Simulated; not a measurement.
Sc₃OsC₄, a database entry at a rescaled volume

```
Sc Os C
1.0
     0.00000    4.45483    0.00000
     3.30885    0.00000    0.00000
     1.65443    2.22742   -6.14461
Sc Os C
3 1 4
Direct
  0.50000 0.00000 0.00000
  0.19096 0.19096 0.61808
  0.80904 0.80904 0.38192
  0.00000 0.50000 0.00000
  0.53279 0.37139 0.25722
  0.20999 0.37139 0.25722
  0.46721 0.62861 0.74278
  0.79001 0.62861 0.74278
```

Single point with PBE, no spin polarisation. Cutoff 420 eV, PAW datasets, 7×7×7 Γ-centred k mesh, fermi-dirac filling (width 0.1 eV).

Contacts: C–C at 1.44 Å: least valence density 1.83 e/Å³ and ELF 0.88 there. Os–C at 2.18 Å: least valence density 0.68 e/Å³ and ELF 0.34 there. Sc–C at 2.33 Å: least valence density 0.35 e/Å³ and ELF 0.17 there. Both are smooth PAW fields, read partly inside the augmentation spheres.
Forces: The largest is on C7 (and as large on other atoms): 0.06 eV/Å, components (0.00, 0.00, -0.06). It makes 95° with the line to a nearest neighbour, C8 at 1.44 Å.
Formation energy: -0.44 eV an atom against the elements' usual phases (free molecules for gases, crystals otherwise, with no correction for O₂ or N₂), so it is bound against them; other compounds may still compete. Relaxing would lower it.
At the Fermi level: It is a metal, with about 2.6 states/eV a cell as the mean within 0.25 eV of the Fermi level, mostly Sc d (37 %), C p (34 %) and Os d (24 %).
Stress: The pressure is 5.2 GPa (compression positive), so with the atoms held at these fractions the cell would first expand.

Origin: a database entry at a rescaled volume.

The run behind this (8 atoms in its input) took 68 s of wall time on one thread (processor not recorded). The program was a development build.
